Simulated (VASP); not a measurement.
Input of a VASP 6.6.1 run:

INCAR

```
PREC     = Accurate       # precision mode
ENCUT    = 520            # plane-wave cutoff, eV
EDIFF    = 1E-6           # SCF threshold, eV
ISMEAR   = 0              # smearing method
SIGMA    = 0.018000000000000002 # smearing width, eV
LREAL    = False          # projectors in reciprocal space
LASPH    = True           # aspherical terms in the spheres
NELM     = 60             # most SCF steps
ALGO     = Normal         # electronic algorithm
ISIF     = 2              # what is computed and relaxed
LWAVE    = False          # write WAVECAR
LCHARG   = False          # write CHGCAR
GGA      = PE             # functional
```

Contents of KPOINTS:

```
Automatic mesh
0
Gamma
  8 8 8
```

File POSCAR:

```
HgS
1.0
    0.0000000000      2.9258500000      2.9258500000
    2.9258500000      0.0000000000      2.9258500000
    2.9258500000      2.9258500000      0.0000000000
Hg S
1 1
Direct
    0.0000000000      0.0000000000      0.0000000000
    0.7500000000      0.7500000000      0.7500000000
```

Potentials or basis: VASP PAW PBE potentials, release 64 (Hg, S).

Run with:

```sh
$ cat potpaw_PBE.64/Hg/POTCAR potpaw_PBE.64/S/POTCAR > POTCAR
$ mpirun -np 1 vasp_std > vasp.out
```

(1) Predict the band gap on the k mesh.

(2) Estimate the pressure.

Answers

(1) none (metal or under the smearing width).

(2) 4.7 GPa.

Cost: the PBE single point behind this (2 atoms in its input) needed 16 s (wall time) on one MPI rank of AMD EPYC 7R13 (Zen 3). The host was shared with other jobs.
